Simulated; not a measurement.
(001) slab cut from the bulk of WSe2, 15 Å of vacuum:

```
CELL_PARAMETERS angstrom
3.32008 0.00000 0.00000
-1.66004 2.87528 0.00000
0.00000 0.00000 35.01092
ATOMIC_POSITIONS crystal
Se 0.33333 0.66667 0.21422
W 0.00000 0.00000 0.26216
Se 0.33333 0.66667 0.31009
Se 0.33333 0.66667 0.68991
W 0.00000 0.00000 0.73784
Se 0.33333 0.66667 0.78578
```

Computed with DFT PBE, scalar-relativistic, plane waves, PAW. Cutoff 420 eV; k points 9×9×1 on the computed 6-atom cell (Γ-centred); Gaussian smearing, width 0.05 eV; no spin polarisation. A dipole correction removes the field between periodic images along c.

This base run converges in 8 iterations with a largest force of 0.000 eV/Å.

One setting at a time is then changed, some of them on purpose to poor values; changes count from the base run, energies are extrapolated to zero smearing, γ keeps the base's bulk energy, atoms stay where they are, a change of functional drops any dispersion correction, and risky runs are capped at 50 to 100 iterations.

(1) What happens with mixing β = 0.02?

(2) What happens with n_extra_bands = 30?

(3) What happens with the slab thickened to 12 atoms (same faces, atoms at the bulk's places)?

(4) What happens with occupations cold 0.2 eV?

(5) What happens with occupations gaussian 0.5 eV?

Spin–orbit coupling is left out, which can shift energies with elements as heavy as these.

Results:

(1) It converges in 12 iterations; ΔE (meV/atom) 0.0, Δγ (J/m²) 0.000, largest force (eV/Å) 0.000, largest change of a force (eV/Å) 0.000.

(2) It converges in 9 iterations; ΔE (meV/atom) 0.0, Δγ (J/m²) 0.000, largest force (eV/Å) 0.000, largest change of a force (eV/Å) 0.000.

(3) It converges in 10 iterations; ΔE (meV/atom) 0.0, Δγ (J/m²) 0.000, largest force (eV/Å) 0.000.

(4) It converges in 10 iterations; ΔE (meV/atom) 0.0, Δγ (J/m²) 0.000, largest force (eV/Å) 0.000, largest change of a force (eV/Å) 0.000.

(5) It converges in 9 iterations; ΔE (meV/atom) +0.4, Δγ (J/m²) +0.002, largest force (eV/Å) 0.001, largest change of a force (eV/Å) 0.001.

The reference crystal is a form of WSe2, which isn't its usual structure.

Cost: 10 runs of about 10 core-minutes in all, on Intel Xeon Processor @ 2.50GHz (Skylake/Cascade Lake) (shared hosts).